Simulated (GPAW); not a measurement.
InCo3N:

```
In Co N
1.0
     3.82710    0.00000    0.00000
     0.00000    3.82710    0.00000
     0.00000    0.00000    3.82710
In Co N
1 3 1
Cartesian
  0.0000 0.0000 0.0000
  0.0000 1.9136 1.9136
  1.9136 0.0000 1.9136
  1.9136 1.9136 0.0000
  1.9136 1.9136 1.9136
```

The cell comes from a database or a generator and needn't be the stable form of this composition.

Base run:

| Quantity | Value |
| --- | --- |
| Program | GPAW 26.7.0 |
| Functional | RPBE |
| Potentials or basis | the program's PAW data sets (release 1.2.1) made for this functional |
| Cutoff | 800 eV |
| Basis | pw |
| k mesh | 5 × 5 × 5 |
| Occupations | fermi-dirac, width 0.05 eV |
| Spin | collinear spin, ferromagnetic start |
| Starting moments | [0.0, 2.0, 2.0, 2.0, 0.0] μB |

Its results: pressure 9.6 GPa; net moment 2.90 μB per cell; site moments In -0.03; Co +0.97; N +0.06 μB.

**Question.** The run is repeated on the same cell with these changes: functional from RPBE to LDA. What comes out?

**Answer.** Pressure -12.9 GPa; net moment 2.30 μB per cell; site moments In -0.03; Co +0.77; N +0.04 μB.

LDA binds more tightly than RPBE, so the same cell stands under less pressure.

Wall time of the runs with 5 atoms in the input: RPBE band structure, 3.7 min; LDA band structure, 4 min. They ran on one thread of Arm Neoverse V2. This isn't a like-for-like benchmark. The hosts were shared, so the times are rough.
